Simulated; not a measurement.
**TlF**

The computed numbers are results of r²SCAN, scalar-relativistic (no spin polarisation) in a plane-wave PAW code at 500 eV, Γ-centred 6×6×4 mesh, 0.05 eV Gaussian smearing; PAW files: the program's generated set soft_2.

```yaml
crystal:
  lattice:
    - [3.69590, 0.00000, 0.00000]
    - [0.00000, 3.69590, 0.00000]
    - [0.00000, 0.00000, 6.30791]
  atoms:
    - { symbol: Tl, position: [0.50000, 0.00000, 0.25122] }
    - { symbol: Tl, position: [0.00000, 0.50000, 0.74878] }
    - { symbol: F, position: [0.50000, 0.00000, 0.86708] }
    - { symbol: F, position: [0.00000, 0.50000, 0.13292] }
```

The chain of runs began from a cell as deposited in COD, expanded in volume.

The cell is relaxed to zero pressure at this level.

The cell has space group P4/nmm (read at 0.01 Å). In it the stress is 0.01, 0.01, 0.05, 0.00, 0.00, 0.00 GPa and the largest force component 0.005 eV/Å. Each change below starts from this cell, without further relaxation. Stress is in GPa, positive in compression, in the order xx, yy, zz, yz, xz, xy; energies are counted from the cell above.

One atom was moved along a Cartesian axis, and these forces appeared. Which atom, and about how far?
```tsv
atom	Fx (eV/Å)	Fy	Fz
Tl1	0.010	0.000	0.006
Tl2	0.008	0.000	-0.004
F3	0.023	0.000	-0.006
F4	-0.040	0.000	0.004
```

Atom 4 (F) is moved by 0.05 Å along x; the energy changes by 1.0 meV per cell.

A single strain component, atoms carried along, gave the stress 0.08, 0.08, 0.09, 0.00, 0.00, -0.53. Which component, and about how large?

An engineering strain of 3 % in xy; the energy changes by 4.2 meV per cell.

All atoms and the cell are disturbed at random:
```xyz
4
Lattice="3.6590 -0.0377 -0.0276 -0.0377 3.6821 -0.0314 -0.0471 -0.0537 6.3075" Properties=species:S:1:pos:R:3 pbc="T T T"
Tl    1.8243   -0.0735    1.5373
Tl   -0.0314    1.8179    4.7904
F     1.7874   -0.0455    5.4579
F    -0.0532    1.8381    0.7705
```
Give the energy change, the stress and the forces.

64.5 meV per cell; stress 1.79, 1.67, 4.00, 0.31, 0.20, 0.47 GPa.
```tsv
atom	Fx (eV/Å)	Fy	Fz
Tl1	0.016	0.061	0.362
Tl2	-0.037	-0.043	-0.888
F3	-0.004	-0.018	0.047
F4	0.025	-0.001	0.479
```

These numbers lack spin–orbit coupling. The structure is layered, and this functional has no dispersion term, so the layers' spacing is poorly fixed, often too long, and so is what hangs on it.

Timing: 4 timed runs behind this (r2SCAN single point; inputs of 4 atoms) needed 1.6 to 9.6 s of wall time each, on 4 threads of Intel Xeon 6975P-C (Granite Rapids). Launch command: `dft run input.yaml --threads 4 --pin off --max-ram 7168MiB --backend cpu --events-out ev --progress --plain --runs-dir out`. The hosts were shared with other jobs. The program was a development build.
